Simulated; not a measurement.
# CaS (Oldhamite) (Fm-3m): convergence with wavefunction cutoff

Aim: find how far wavefunction cutoff must go before the results for CaS (Oldhamite) settle, at r2SCAN. This setting moves, with any that are tied to it; all else stays.

Everything below comes from runs of the program. Logs are shortened: lines on timing, memory, paths and dates and some standing lists are left out, and cuts for length are marked.

### Step 1. Starting point

It takes space group Fm-3m (No. 225, cubic). The conventional cell has a = 5.686 Å, b = 5.686 Å, c = 5.686 Å, α = 90.00°, β = 90.00°, γ = 90.00°. Ca (site symmetry m-3m) has 6 S at 2.84 Å as nearest neighbours. S (site symmetry m-3m) is surrounded by 6 Ca at 2.84 Å.

### Step 2. With wavefunction cutoff 400 eV

File input.yaml:

```yaml
crystal:
  lattice:
    - [0.0, 2.843, 2.843]
    - [2.843, 0.0, 2.843]
    - [2.843, 2.843, 0.0]
  atoms:
    - { symbol: Ca, position: [0.0, 0.0, 0.0] }
    - { symbol: S, position: [0.5, 0.5, 0.5] }
hamiltonian:
  xc: r2scan
  pseudopotentials: { kind: nc, accuracy: standard }
kpoints:
  mp_grid: { grid: [7, 7, 7] }
scf:
  occupations: { method: gaussian, width: 0.05 }
output:
  forces: true
  stress: true
  eigenvalues: true
basis:
  ecutwfc: "400 eV"
```

Potentials or basis: PseudoDojo standard (PBE files).

Command:

```
$ dft run input.yaml --threads 2 --pin off --max-ram 5632MiB --backend cpu --events-out ev --progress --plain --runs-dir out
```

It took 0.9 s on 2 threads of Arm Neoverse V1, shared host; peak memory 0.29 GiB.

Results:

```
Free energy            : -1368.2890 eV
Pressure               : 0.7 GPa
Band gap on the k mesh : 3.05 eV, indirect (least direct gap 3.87 eV)
```

### Step 3. With wavefunction cutoff 500 eV

Edit input.yaml of step 2 so:

```diff
@@ -20,2 +20,2 @@
 basis:
-  ecutwfc: "400 eV"
+  ecutwfc: "500 eV"
```

Potentials or basis: PseudoDojo standard (PBE files).

Command:

```
$ dft run input.yaml --threads 2 --pin off --max-ram 5632MiB --backend cpu --events-out ev --progress --plain --runs-dir out
```

Wall time 1.1 s (2 threads of Arm Neoverse V1, shared host); peak memory 0.32 GiB.

What came out:

| Quantity | Value |
| --- | --- |
| Free energy | -1369.4801 eV |
| Pressure | 0.2 GPa |
| Band gap on the k mesh | 2.96 eV, indirect (least direct gap 3.77 eV) |

### Step 4. With wavefunction cutoff 600 eV

Edit input.yaml of step 3 so:

```diff
@@ -20,2 +20,2 @@
 basis:
-  ecutwfc: "500 eV"
+  ecutwfc: "600 eV"
```

Command:

```
$ dft run input.yaml --threads 2 --pin off --max-ram 5632MiB --backend cpu --events-out ev --progress --plain --runs-dir out
```

Run time: 1.8 s. Hardware: 2 threads of Arm Neoverse V1, shared host; peak memory 0.39 GiB.

What came out:

* Free energy: -1369.8504 eV
* Pressure: 0.1 GPa
* Band gap on the k mesh: 2.93 eV, indirect (least direct gap 3.74 eV)

### Step 5. With wavefunction cutoff 700 eV

Edit input.yaml of step 4 so:

```diff
@@ -20,2 +20,2 @@
 basis:
-  ecutwfc: "600 eV"
+  ecutwfc: "700 eV"
```

Command:

```
$ dft run input.yaml --threads 2 --pin off --max-ram 5632MiB --backend cpu --events-out ev --progress --plain --runs-dir out
```

Wall time 1.9 s (2 threads of Arm Neoverse V1, shared host); peak memory 0.4 GiB.

What came out:

* Free energy: -1369.9548 eV
* Pressure: 0.1 GPa
* Band gap on the k mesh: 2.92 eV, indirect (least direct gap 3.73 eV)

### Step 6. With wavefunction cutoff 850 eV

Edit input.yaml of step 5 so:

```diff
@@ -20,2 +20,2 @@
 basis:
-  ecutwfc: "700 eV"
+  ecutwfc: "850 eV"
```

Potentials or basis: PseudoDojo standard (PBE files).

Command:

```
$ dft run input.yaml --threads 2 --pin off --max-ram 5632MiB --backend cpu --events-out ev --progress --plain --runs-dir out
```

It took 2.3 s on 2 threads of Arm Neoverse V1, shared host; peak memory 0.47 GiB.

The run converged. Its results:

| Quantity | Value |
| --- | --- |
| Free energy | -1369.9830 eV |
| Pressure | 0.1 GPa |
| Band gap on the k mesh | 2.91 eV, indirect (least direct gap 3.73 eV) |

### Step 7. With wavefunction cutoff 1000 eV

Edit input.yaml of step 6 so:

```diff
@@ -20,2 +20,2 @@
 basis:
-  ecutwfc: "850 eV"
+  ecutwfc: "1000 eV"
```

Command:

```
$ dft run input.yaml --threads 2 --pin off --max-ram 5632MiB --backend cpu --events-out ev --progress --plain --runs-dir out
```

Run time: 2.9 s. Hardware: 2 threads of Arm Neoverse V1, shared host; peak memory 0.58 GiB.

The run converged. Its results:

```
Free energy            : -1369.9848 eV
Pressure               : 0.1 GPa
Band gap on the k mesh : 2.91 eV, indirect (least direct gap 3.73 eV)
```

### Step 8. With wavefunction cutoff 1200 eV

Edit input.yaml of step 7 so:

```diff
@@ -20,2 +20,2 @@
 basis:
-  ecutwfc: "1000 eV"
+  ecutwfc: "1200 eV"
```

Command:

```
$ dft run input.yaml --threads 2 --pin off --max-ram 5632MiB --backend cpu --events-out ev --progress --plain --runs-dir out
```

Run time: 3.3 s. Hardware: 2 threads of Arm Neoverse V1, shared host; peak memory 0.66 GiB.

Results (log left out):

```yaml
Free_energy: -1369.9850 eV
Pressure: 0.1 GPa
Band_gap_on_the_k_mesh: 2.91 eV, indirect (least direct gap 3.73 eV)
```

### Step 9. With wavefunction cutoff 1400 eV

Edit input.yaml of step 8 so:

```diff
@@ -20,2 +20,2 @@
 basis:
-  ecutwfc: "1200 eV"
+  ecutwfc: "1400 eV"
```

Potentials or basis: PseudoDojo standard (PBE files).

Command:

```
$ dft run input.yaml --threads 2 --pin off --max-ram 5632MiB --backend cpu --events-out ev --progress --plain --runs-dir out
```

Run time: 4.7 s. Hardware: 2 threads of Arm Neoverse V1, shared host; peak memory 0.72 GiB.

The run converged. Its results:

```
Free energy            : -1369.9851 eV
Pressure               : 0.1 GPa
Band gap on the k mesh : 2.91 eV, indirect (least direct gap 3.73 eV)
```

### Step 10. With wavefunction cutoff 1700 eV

Edit input.yaml of step 9 so:

```diff
@@ -20,2 +20,2 @@
 basis:
-  ecutwfc: "1400 eV"
+  ecutwfc: "1700 eV"
```

Potentials or basis: PseudoDojo standard (PBE files).

Command:

```
$ dft run input.yaml --threads 2 --pin off --max-ram 5632MiB --backend cpu --events-out ev --progress --plain --runs-dir out
```

The program printed:

```text
Warning: hamiltonian.xc reads the kinetic-energy density τ on the library's norm-conserving files, and those of Ca, S were made for PBE. This build holds files of Ca, S that were made for r²SCAN, which a deck under this functional can read where it names no table (hamiltonian.pseudopotentials.accuracy or source), types no xc_functional and has no exact exchange, max_exx_coeff or level of output.embedding that keeps them out. To compare such runs, type hamiltonian.pseudopotentials: {kind: paw, frozen_core: stored} on both or, where PAW refuses one, {kind: nc, accuracy: standard}
Warning: RAYON_NUM_THREADS=2 ignored (pool sized by the plan → 2); use --threads N
Engine: dft, aarch64-unknown-linux-gnu
Pseudopotentials: kind: nc
Pseudopotential: Ca, nc, valence charge 10, recommended cutoff 925.187132 eV (normal), Ca.nc.paw (PseudoDojo's, or run here from an input of PseudoDojo's; its table is named by hamiltonian.pseudopotentials.accuracy)
Pseudopotential: S, nc, valence charge 6, recommended cutoff 770 eV (normal), S.nc.paw (PseudoDojo's, or run here from an input of PseudoDojo's; its table is named by hamiltonian.pseudopotentials.accuracy)
Functional definition: r2SCAN
  parameter k0 = 0.174
  parameter k1 = 0.065
  parameter a1 = 4.9479
  exchange = r2scan_x(k0 = k0, k1 = k1, a1 = a1)
  correlation = r2scan_c
Crystal: 2 atoms, lattice volume = 45.958 Å³
Basis set: ecut = 1700 eV, 7391 PW (Γ), exchange–correlation on 240×240×240 points (64 copies of the dense FFT grid, shifted against one another)
Bands: 12, of which v1, the nominal top of the filled ones, is band 8 counted from 1 (7 counted from 0)
Symmetry: 48 space group operations
Space group: Fm-3m (ITA 225), of the structure as read, at distance tolerance 3.6e-5 Å
k-points: 20 of 343
Non-local potential: Ca, projectors of the file, l = 0: 2, l = 1: 2, l = 2: 2
Non-local potential: S, projectors of the file, l = 0: 2, l = 1: 2, l = 2: 2
Initial density: superposition of atomic densities (chi_scale 0.1, normalization cell, long waves kept (reshape's long-wave potential 0.00 eV rms))
Initial wavefunctions: pseudopotential atomic-orbital guess
Functional: x = r2scan, c = r2scan; τ floored in thin density (d = 2e-4 eV/Å³)
SCF iter   1: F=—  HF=-1370.058935 eV  |F-HF|=—  |Δ(HF+E_count)|=         —  Δρ=3.77e-2  dr2=7.40e-1  dr2_τ=2.24e-1  ethr=3.10e-3  ⟨swp⟩=8.3  Hψ=2160  notcnv=0
preconditioner: auto → none  [insulator: Δε(μ)=2.261 eV  Ē_g=9.308 eV  σ=0.050 eV  W_gap=1.00  n_scr=14 (ndim 8)  ℏωp=15.5 eV  f_vac=0.000  D(μ)=0.00/eV (n_scr^D=0)  ε∞_Penn≈3.8]
SCF iter   2: F=—  HF=-1369.969061 eV  |F-HF|=—  |Δ(HF+E_count)|=   8.99e-2  Δρ=1.22e-2  dr2=8.85e-2  dr2_τ=3.82e-2  ethr=3.10e-3  ⟨swp⟩=3.4  Hψ=720  notcnv=0
SCF iter   3: F=—  HF=-1369.982285 eV  |F-HF|=—  |Δ(HF+E_count)|=   1.32e-2  Δρ=5.19e-3  dr2=9.15e-3  dr2_τ=1.73e-3  ethr=5.53e-4  ⟨swp⟩=2.5  Hψ=418  notcnv=0
SCF iter   4: F=—  HF=-1369.984888 eV  |F-HF|=—  |Δ(HF+E_count)|=   2.60e-3  Δρ=1.60e-3  dr2=7.16e-4  dr2_τ=1.33e-4  ethr=5.72e-5  ⟨swp⟩=3.4  Hψ=479  notcnv=0
SCF iter   5: F=—  HF=-1369.985273 eV  |F-HF|=—  |Δ(HF+E_count)|=   3.85e-4  Δρ=1.12e-4  dr2=6.86e-6  dr2_τ=1.48e-6  ethr=4.47e-6  ⟨swp⟩=2.4  Hψ=383  notcnv=0
SCF iter   6: F=—  HF=-1369.985254 eV  |F-HF|=—  |Δ(HF+E_count)|=   1.94e-5  Δρ=1.74e-5  dr2=1.17e-7  dr2_τ=3.03e-8  ethr=4.29e-8  ⟨swp⟩=2.2  Hψ=389  notcnv=0
SCF iter   7: F=-1369.985254 eV  HF=-1369.985254 eV  |F-HF|=6.21e-9  |Δ(HF+E_count)|=   5.32e-8  Δρ=3.62e-6  dr2=9.48e-9  dr2_τ=1.48e-9  ethr=6.25e-10  ⟨swp⟩=8.2  Hψ=1451  notcnv=0
SCF 1 converged in 7 iterations: F = -1369.985254 eV  dr2 = 9.48e-9
SCF converged after 7 iterations
Free energy (F): -1369.985254 eV
Harris-Foulkes:  -1369.985254 eV  (|F-HF|=6.21e-9)
Internal energy: -1369.985254 eV  (E = F + TS)
E sigma→0 (E₀):  -1369.985254 eV
Fermi energy:    7.286830 eV
--- Per-component energies (eV) ---
  E_band       = -145.813782
  E_kinetic    = 469.241979
  E_local      = -974.129037  (includes V_loc(G=0)·N_el)
  E_nonlocal   = 133.214756
  E_hartree    = 257.483642
  E_xc         = -300.662503
  E_vxc        = -307.056952  (∫ρ·V_xc dr)
  E_vtau       = 17.949131  (kinetic-family band-sum trace: ∫τ·v_τ [+ j·A + Jᵃ·Aᵃ] dr)
  E_ewald      = -955.134092
  E_smearing   = -0.000000  (= −TS)
  E_closure    = 0.000000  (closes the sum)
  Σ components = -1369.985254   (vs F -1369.985254, Δ=0.00e0)
--- Forces (eV/Å), atoms counted from 1 ---
  atom   1  Ca    -0.00000000    -0.00000000     0.00000000
  atom   2  S      0.00000000    -0.00000000     0.00000000
  max |Σ_I F_I| component: 1.63e-30 eV/Å
--- Stress (GPa, compression-positive) ---
        0.136613      -0.000000       0.000000
       -0.000000       0.136613      -0.000000
        0.000000       0.000000       0.136613
  P = ⅓ Tr σ = 0.1366 GPa (1.366 kbar)
--- Band table (eV; the first three rows and the last of 20) ---
  k-point 0: bands = ["-35.0833", "-15.0905", "-15.0905", "-15.0905", "-6.0451", "5.8299", "5.8299", "5.8299", "10.5782", "10.5782", "10.5782", "10.6532"]
  k-point 1: bands = ["-35.0812", "-15.1232", "-15.0928", "-15.0928", "-5.9034", "5.0231", "5.5548", "5.5548", "10.5815", "10.8883", "10.8883", "11.6070"]
  k-point 2: bands = ["-35.0766", "-15.1950", "-15.0979", "-15.0979", "-5.5649", "3.6945", "5.0548", "5.0548", "10.7818", "11.6638", "11.6638", "13.0659"]
  k-point 19: bands = ["-35.0690", "-15.1817", "-15.1795", "-15.1345", "-5.2855", "3.8531", "3.9152", "4.5336", "10.8121", "11.8242", "12.7483", "13.1292"]
```

Run time: 6.2 s. Hardware: 2 threads of Arm Neoverse V1, shared host; peak memory 1.1 GiB.

What came out:

```yaml
Free_energy: -1369.9853 eV
Pressure: 0.1 GPa
Band_gap_on_the_k_mesh: 2.91 eV, indirect (least direct gap 3.73 eV)
```

### Step 11. The series at a glance

| wavefunction cutoff | energy less the tightest run, at zero smearing (meV/atom) | pressure (GPa) | gap on the mesh (eV) | SCF cycles | CPU time (s) | peak memory (GiB) |
| --- | --- | --- | --- | --- | --- | --- |
| 400 eV | 848.15 | 0.68 | 3.050 | 7 | 1.7 | 0.29 |
| 500 eV | 252.58 | 0.24 | 2.960 | 7 | 2 | 0.32 |
| 600 eV | 67.45 | 0.15 | 2.928 | 7 | 3.4 | 0.39 |
| 700 eV | 15.22 | 0.13 | 2.915 | 7 | 3.6 | 0.4 |
| 850 eV | 1.13 | 0.14 | 2.914 | 7 | 4.5 | 0.47 |
| 1000 eV | 0.23 | 0.14 | 2.915 | 7 | 5.6 | 0.58 |
| 1200 eV | 0.13 | 0.14 | 2.915 | 7 | 6.5 | 0.66 |
| 1400 eV | 0.08 | 0.14 | 2.915 | 7 | 9.2 | 0.72 |
| 1700 eV | 0.00 | 0.14 | 2.914 | 7 | 12 | 1.1 |

Against the tightest run, the energy stays within 1 meV/atom from 1000 eV on; the pressure stays within 0.1 GPa from 600 eV on; the gap on the mesh stays within 0.01 eV from 700 eV on. The tightest run that finished is the yardstick and may itself not be fully converged.

Caveats: the meta-GGA runs on potentials made for a GGA; odd divisions of the mesh miss points on the zone boundary, where band edges often lie, so the gap on the mesh can be too wide; the potentials were made for another functional, which shifts forces and pressure.
